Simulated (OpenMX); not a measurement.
# SiO2 (I-42d) in OpenMX: a series of runs, part 2 of 2

OpenMX 3.8.5.

## 3. Band structure, LDA

This run uses another cell than the first one, of 14.96 Å³/atom, 0.925 times its volume.

Input file SiO2.dat:

```
System.CurrrentDirectory             ./
System.Name                          SiO2
DATA.PATH                            ./DFT_DATA13
level.of.stdout                      1
level.of.fileout                     0
Species.Number                       2
<Definition.of.Atomic.Species
  Si  Si7.0-s2p2d1           Si_CA13
  O   O6.0-s2p2d1            O_CA13
Definition.of.Atomic.Species>

Atoms.Number                         6
Atoms.SpeciesAndCoordinates.Unit     FRAC
<Atoms.SpeciesAndCoordinates
    1  Si    0.7500000000    0.2500000000    0.5000000000   2.000  2.000
    2  Si    0.0000000000    0.0000000000    0.0000000000   2.000  2.000
    3  O     0.8750000000    0.0282138700    0.6532138700   3.000  3.000
    4  O     0.7782138700    0.1250000000    0.1532138700   3.000  3.000
    5  O     0.9717861300    0.6250000000    0.8467861300   3.000  3.000
    6  O     0.3750000000    0.2217861300    0.3467861300   3.000  3.000
Atoms.SpeciesAndCoordinates>

Atoms.UnitVectors.Unit               Ang
<Atoms.UnitVectors
    -2.4772904627    2.4772904627    3.6556712422
     2.4772904627   -2.4772904627    3.6556712422
     2.4772904627    2.4772904627   -3.6556712422
Atoms.UnitVectors>

scf.XcType                           LDA
scf.SpinPolarization                 off
scf.ElectronicTemperature            580.226
scf.energycutoff                     400.0
scf.maxIter                          100
scf.EigenvalueSolver                 band
scf.Kgrid                            9 9 9
scf.Mixing.Type                      rmm-diisk
scf.Init.Mixing.Weight               0.05
scf.Min.Mixing.Weight                0.001
scf.Max.Mixing.Weight                0.3
scf.Mixing.History                   25
scf.Mixing.StartPulay                8
scf.criterion                        1.0e-8
scf.stress.tensor                    on
MD.Type                              nomd
Band.dispersion                      on
Band.Nkpath                          11
<Band.kpath
    8   0.000000  0.000000  0.000000    0.000000  0.000000  0.500000  G X
    4   0.000000  0.000000  0.500000   -0.229609  0.229609  0.500000  X Y
    4  -0.229609  0.229609  0.500000   -0.364805  0.364805  0.364805  Y S
    9  -0.364805  0.364805  0.364805    0.000000  0.000000  0.000000  S G
    8   0.000000  0.000000  0.000000    0.500000  0.500000 -0.500000  G Z
    4   0.500000  0.500000 -0.500000    0.364805  0.635195 -0.364805  Z S1
    5   0.364805  0.635195 -0.364805    0.000000  0.500000  0.000000  S1 N
    6   0.000000  0.500000  0.000000    0.250000  0.250000  0.250000  N P
    6   0.250000  0.250000  0.250000    0.500000  0.500000 -0.229609  P Y1
    5   0.500000  0.500000 -0.229609    0.500000  0.500000 -0.500000  Y1 Z
    4   0.000000  0.000000  0.500000    0.250000  0.250000  0.250000  X P
Band.kpath>
```

Potentials or basis: OpenMX 2013 LDA set, Si7.0-s2p2d1, O6.0-s2p2d1, grid cutoff 400 Ry.

Command:

```console
openmx SiO2.dat -nt 1 > SiO2.std
```

SiO2.out:

```text
Required cutoff energy (Ryd) for 3D-grids = 400.0000
      Used cutoff energy (Ryd) for 3D-grids = 394.4580, 394.4580, 397.2069
  Num. of grids of a-, b-, and c-axes = 49, 49, 42

  Num.Grid1.    49
  Num.Grid2.    49
  Num.Grid3.    42

  Cell_Volume =    605.588322771937 (Bohr^3)
  GridVol     =      0.006005318446 (Bohr^3)
  Cell vectors (bohr) of the grid cell (gtv)
    gtv_a = -0.095538778951,  0.095538778951,  0.140984019430
    gtv_b =  0.095538778951, -0.095538778951,  0.140984019430
    gtv_c =  0.111461908777,  0.111461908777, -0.164481356002
    |gtv_a| =  0.195273680515
[... 317 lines left out ...]
  pz          1   -0.001614293 -0.001614293  -0.003228586   0.000000000
   sum over m     -0.006861464 -0.006861464  -0.013722928   0.000000000
   sum over m+mul  2.427138552  2.427138552   4.854277105   0.000000000
  d3z^2-r^2   0   -0.000178792 -0.000178792  -0.000357584   0.000000000
  dx^2-y^2    0    0.000864596  0.000864596   0.001729192   0.000000000
  dxy         0    0.001125096  0.001125096   0.002250191   0.000000000
  dxz         0    0.001053435  0.001053435   0.002106871   0.000000000
  dyz         0    0.001277171  0.001277171   0.002554342   0.000000000
   sum over m      0.004141505  0.004141505   0.008283011   0.000000000
   sum over m+mul  0.004141505  0.004141505   0.008283011   0.000000000

***********************************************************
       xyz-coordinates (Ang) and forces (Hartree/Bohr)
***********************************************************

<coordinates.forces
  6
    1    Si     0.00000   2.47729   1.82784   0.000002310236  0.000002936313 -0.000009344128
    2    Si     0.00000   0.00000   0.00000  -0.000001944653  0.000001248225  0.000008197982
    3     O    -0.47953   3.71594   0.91392  -0.005910023942 -0.000013700449 -0.000055725539
    4     O    -1.23865   1.99776   2.74175   0.000130141442 -0.006041517664  0.000056967453
    5     O     1.23865   2.95683   2.74175   0.000105635291  0.005992746986 -0.000046624455
    6     O     0.47953   1.23865   0.91392   0.005792458578  0.000085489199 -0.000080790823
coordinates.forces>

***********************************************************
       Fractional coordinates of the final structure
***********************************************************

     1     Si     0.75000000000000   0.25000000000000   0.50000000000000
     2     Si     0.00000000000000   0.00000000000000   0.00000000000000
     3      O     0.87500000000000   0.02821387000000   0.65321387000000
     4      O     0.77821387000000   0.12500000000000   0.15321387000000
     5      O     0.97178613000000   0.62500000000000   0.84678613000000
     6      O     0.37500000000000   0.22178613000000   0.34678613000000
```

SiO2.std:

```text
*******************************************************
 Welcome to OpenMX   Ver. 3.8.5
 Copyright (C), 2002-2014, T. Ozaki
 OpenMX comes with ABSOLUTELY NO WARRANTY.
 This is free software, and you are welcome to
 redistribute it under the constitution of the GNU-GPL.
*******************************************************
[... 257 lines left out ...]
  Uzs   =       0.000000000000
  Uzo   =       0.000000000000
  Uef   =       0.000000000000
  UvdW  =       0.000000000000
  Utot  =     -73.649464769041

*******************************************************
             MD or geometry opt. at MD = 1
*******************************************************

outputting data on grids to files...

The calculation was normally finished.
```

What came out:

```
Free energy             : -2004.1040 eV
Pressure                : 2.0 GPa
Largest force           : 0.311 eV/Å
Band gap on the k mesh  : 6.26 eV, direct
Band gap along the path : 6.26 eV, direct
Mulliken charges        : Si +1.03; O -0.51 e
```

Forces on the atoms (eV/Å):
```
Si   0.000  0.000  0.000
Si   0.000  0.000  0.000
O   -0.304 -0.001 -0.003
O    0.007 -0.311  0.003
O    0.005  0.308 -0.002
O    0.298  0.004 -0.004
```

Levels at the corners of the path, in eV from the valence-band top:
```tsv
point	band 12	band 13	band 14	band 15	band 16	band 17	band 18	band 19	band 20	band 21
Γ	-1.76	-1.70	-0.73	0.00	0.00	6.26	8.75	10.24	10.24	11.95
X	-2.23	-1.08	-1.08	-0.40	-0.40	9.20	9.20	10.22	10.22	11.30
Y	-2.07	-1.19	-1.19	-0.52	-0.52	9.50	9.50	9.91	9.91	11.00
S	-1.69	-1.56	-1.23	-0.72	-0.30	9.10	9.60	9.62	10.14	11.27
Γ	-1.76	-1.70	-0.73	0.00	0.00	6.26	8.75	10.24	10.24	11.95
Z	-2.25	-1.60	-1.60	-0.37	-0.37	8.98	8.98	10.18	10.18	11.95
S1	-1.69	-1.56	-1.23	-0.72	-0.30	9.10	9.60	9.62	10.14	11.27
N	-1.78	-1.63	-0.87	-0.57	-0.15	8.40	9.17	10.08	10.11	11.27
P	-1.98	-1.12	-1.12	-0.51	-0.51	9.44	9.44	9.96	9.96	11.08
Y1	-2.07	-1.19	-1.19	-0.52	-0.52	9.50	9.50	9.91	9.91	11.00
Z|X	-2.25	-1.60	-1.60	-0.37	-0.37	8.98	8.98	10.18	10.18	11.95
P	-1.98	-1.12	-1.12	-0.51	-0.51	9.44	9.44	9.96	9.96	11.08
```

Caveat: Mulliken charges move with the basis; the basis of atomic orbitals isn't converged, which shifts pressures, moduli and gaps.
